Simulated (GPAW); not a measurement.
CdSe:

```
Cd Se
1.0
     0.00000    3.07027    3.07027
     3.07027    0.00000    3.07027
     3.07027    3.07027    0.00000
Cd Se
1 1
Cartesian
  0.0000 0.0000 0.0000
  1.5351 1.5351 1.5351
```

Measurements of this composition are mostly on another form, of space group No. 186.

- Program: GPAW 26.7.0
- Task: relaxation of cell and atoms
- Functional: revPBE
- Potentials or basis: the program's PAW data sets (release 1.2.1) made for this functional
- Cutoff: 600 eV
- Basis: pw
- k mesh: 8 × 8 × 8
- Occupations: fermi-dirac, width 0.05 eV
- Spin: no spin polarisation

At the start: pressure 2.5 GPa; volume 28.94 Å³/atom.

Question: How do energy, volume and symmetry change on relaxing?

Answer: Over 8 steps the energy falls by 11.7 meV/atom and the volume is 30.56 Å³/atom (+5.6 %); space group F-43m (No. 216, to 0.05 Å).

Step by step:
```csv
step,energy change (eV),largest force (eV/Å),pressure (GPa),volume (Å³)
1,0.0000,0.0000,2.47,57.88
2,-0.0056,0.0000,2.12,58.27
3,-0.0139,0.0000,1.51,59.00
4,-0.0209,0.0000,0.74,59.99
5,-0.0233,0.0000,-0.06,61.13
6,-0.0233,0.0000,-0.06,61.12
7,-0.0233,0.0000,-0.05,61.12
8,-0.0233,0.0000,-0.05,61.11
```

Final structure:
```yaml
crystal:
  lattice:
    - [0.00000, 3.12630, 3.12630]
    - [3.12630, 0.00000, 3.12630]
    - [3.12630, 3.12630, 0.00000]
  atoms:
    - { symbol: Cd, position: [0.00000, 0.00000, 0.00000] }
    - { symbol: Se, position: [0.25000, 0.25000, 0.25000] }
```

Caveat: the real-space grid changes only in steps as the cell moves.

The revPBE cell relaxation behind this (2 atoms in its input) needed 1.8 min (wall time) on one thread of Arm Neoverse V1. The host was shared with other jobs.
